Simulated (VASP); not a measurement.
Input of a VASP 6.6.1 run:

The input INCAR:

```
SYSTEM = Eu2O3
PREC = Accurate ; ENCUT = 520
EDIFF = 1E-7 ; ISMEAR = -1
SIGMA = 0.05 ; LREAL = .False.
LASPH = .True. ; NELM = 100
ALGO = Normal ; ISIF = 2
LWAVE = .False. ; LCHARG = .True.
ISPIN = 2 ; MAGMOM = 7 7 0 0 0
LORBIT = 11 ; LMAXMIX = 6
GGA = PE ; LELF = .True.
LVHAR = .True. ; NBANDS = 38
```

File KPOINTS:

```
Automatic mesh
0
Gamma
  8 8 5
  0 0 0
```

The input POSCAR:

```
Eu2O3
1.0
    3.7882997899      0.0000000000      0.0000000000
   -1.8941498949      3.2807638552      0.0000000000
    0.0000000000      0.0000000000      5.8208371100
Eu O
2 3
Direct
    0.3270650000      0.6542230000      0.2443720000
    0.6619370000      0.3290070000      0.7591810000
    0.3367210000      0.6784780000      0.6413620000
    0.6629660000      0.3218110000      0.3580640000
   -0.0053670000      0.0155020000      0.0059540000
```

Potentials or basis: VASP PAW PBE potentials, release 64 (Eu, O).

Command:

```bash
$ cat potpaw_PBE.64/Eu/POTCAR potpaw_PBE.64/O/POTCAR > POTCAR
$ mpirun -np 1 vasp_std > vasp.out
```

Task: What does it give for the pressure?

Result: 1.7 GPa.

Task: What does it give for the net moment?

Result: 12.00 μB per cell.

Task: Estimate the band gap on the k mesh.

Result: None (metal or under the smearing width).

Stress tensor (GPa, compression positive):
```
 0.05  0.07 -0.03
 0.07  1.35  0.24
-0.03  0.24  3.63
```

Caveat: spin-orbit coupling is left out, which moves the levels of the heavy elements; without U or exact exchange the f levels are misplaced, which can close gaps and shift moments and volumes. The state reached can hang on the start; a lower one may exist.

Timing: the PBE single point behind this (5 atoms in its input) took 31 min on one MPI rank of Intel Xeon 6975P-C (Granite Rapids). The host was shared, so the time is rough.
